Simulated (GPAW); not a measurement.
Here is a GPAW 26.7.0 calculation.

The input run.py:

```python
from ase.calculators.mixing import SumCalculator
from ase.filters import FrechetCellFilter
from ase.io import read, write
from ase.optimize import BFGS
from dftd4.ase import DFTD4
from gpaw import GPAW, PW

atoms = read('Ni.xyz')

calc = GPAW(mode=PW(600),
            xc='PBE',
            kpts={'size': (13, 13, 13), 'gamma': True},
            occupations={'name': 'fermi-dirac', 'width': 0.02},
            setups={'Ni': ':d,7.0'},
            nbands=17,
            convergence={'density': 1e-05, 'forces': 0.0001},
            maxiter=150,
            txt='gpaw.txt')
atoms.calc = SumCalculator([calc, DFTD4(method='pbe')])
opt = BFGS(FrechetCellFilter(atoms), trajectory='relax.traj', logfile='-')
done = opt.run(fmax=0.01, steps=60)
calc.write('gs.gpw')
write('result.traj', atoms)
print('Converged:', done)
print('Cell:', atoms.cell.cellpar().round(4))
print('Volume:', round(atoms.get_volume(), 4))
print(atoms.get_scaled_positions().round(5))
```

The input Ni.xyz:

```xyz
1
Lattice="-1.3837154700 1.3837154700 1.3837154700 1.3837154700 -1.3837154700 1.3837154700 1.3837154700 1.3837154700 -1.3837154700" Properties=species:S:1:pos:R:3 pbc="T T T"
Ni     0.0000000000      0.0000000000      0.0000000000
```

Potentials or basis: GPAW PAW data sets (gpaw-data 1.2.1), pw.

Launch:

```console
$ OMP_NUM_THREADS=1 python run.py
```

Problem. Predict the relaxed cell.

Solution. a = 2.364 Å, b = 2.364 Å, c = 2.364 Å, α = 109.47°, β = 109.47°, γ = 109.47°.

Problem. What does it give for the band gap on the k mesh?

Solution. None (metal or under the smearing width).

Final structure:
```
Ni
1.0
    -1.36495    1.36495    1.36495
     1.36495   -1.36495    1.36495
     1.36495    1.36495   -1.36495
Ni
1
Cartesian
  0.0000 0.0000 0.0000
```

Caveat: the real-space grid changes only in steps as the cell moves; the run has no spin polarisation; U without spin polarisation on a metal has little footing; the U is typed as a test and isn't derived for this compound. Spin polarisation is off, so any magnetic state and its effect on volume and gap are missing.

Time and hardware: the PBE+D4+U cell relaxation behind this took 23 s (wall time) on one thread of AMD EPYC 9R45 (Zen 5). The host was shared with other jobs, which can slow a run.
